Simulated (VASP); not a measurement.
## MnRh under changes of volume

One of the cells (14.021 Å³/atom); the others are scaled copies at fixed shape and fractional positions:

```
Rh Mn
1.0
     2.79733    0.00000    0.00000
     0.00000    2.79733    0.00000
     0.00000    0.00000    3.58358
Rh Mn
1 1
Direct
  0.50000 0.50000 0.50000
  0.00000 0.00000 0.00000
```

| Property | Result |
| --- | --- |
| Program | VASP 6.6.1 |
| Functional | PBE |
| Potentials or basis | VASP PAW PBE potentials, release 64 (Rh_pv, Mn_pv) |
| Cutoff | 520 eV |
| k mesh | 10 × 10 × 8 |
| Occupations | fermi-dirac, width 0.05 eV |
| Spin | collinear spin, ferromagnetic start |
| Starting moments | [0.6, 4.0] μB |

| volume (Å³/atom) | energy over the lowest point (meV/atom) | pressure (GPa) | moment (μB per cell) |
| --- | --- | --- | --- |
| 13.196 | 10.27 | 7.3 | 3.15 |
| 13.471 | 0.91 | 3.6 | 3.26 |
| 14.021 | 0.00 | -2.6 | 3.45 |
| 14.296 | 6.91 | -5.0 | 3.56 |
| 14.571 | ? | ? | ? |

**Question.** What does the run at 14.571 Å³/atom give?

**Answer.** Energy over the lowest point 17.32 meV/atom; pressure -7.1 GPa; moment 3.67 μB per cell.

Worked out: A Birch-Murnaghan fit of order 2 (a polynomial in V^(-2/3)) to the other rows has its minimum at 13.77 Å³/atom with B0 = V·E''(V) = 156 GPa at fixed shape and positions, which overstates the stiffness. It gives 18.44 meV/atom at 14.571 Å³/atom, against the run's 17.32, and -dE/dV = -7.9 GPa, against -7.1. A straight line through the other rows of the moment, of slope 0.367 μB per Å³/atom, extrapolates to 3.66 μB, against the run's 3.67.

Energies are extrapolated to zero smearing.

Run times: 5 timed runs behind this (PBE equation of state; inputs of 2 atoms) took 77 s to 2.8 min of wall time each (median 86 s), on one MPI rank of Intel Xeon Platinum 8488C (Sapphire Rapids). Launch command: `mpirun -np 1 vasp_std > vasp.out`. The hosts were shared with other jobs, which can slow a run.
